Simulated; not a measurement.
TiSeS:

```xyz
3
Lattice="3.4883 0.0000 0.0000 -1.7441 3.0209 0.0000 0.0000 0.0000 6.1819" Properties=species:S:1:pos:R:3 pbc="T T T"
Se    1.7441    1.0070    1.5035
Ti    0.0000    2.0140    6.0952
S     0.0000    0.0000    4.7651
```

The cell comes from a database or a generator and needn't be the stable form of this composition.

Base run:

- Program: an electronic-structure code
- Functional: r2SCAN
- Potentials or basis: all-electron LAPW, scalar-relativistic
- Cutoff: 245 eV (chosen from the basis error)
- Basis error allowed: 0.002 eV/atom
- k mesh: 9 × 9 × 5
- Occupations: fermi-dirac, width 0.05 eV
- Spin: no spin polarisation

Its results: pressure 0.0 GPa; largest force 0.020 eV/Å.

The run is repeated on the same cell with these changes: functional from r2SCAN to LDA. What comes out?

Pressure -5.2 GPa; largest force 0.317 eV/Å.

Wall-clock times with 3 atoms in the input: LDA band structure, 19 s; r2SCAN band structure, 24 s. They ran on 2 threads of Arm Neoverse V1. The times give a sense of scale, and aren't a controlled comparison. The hosts were shared, and the program was a development build.
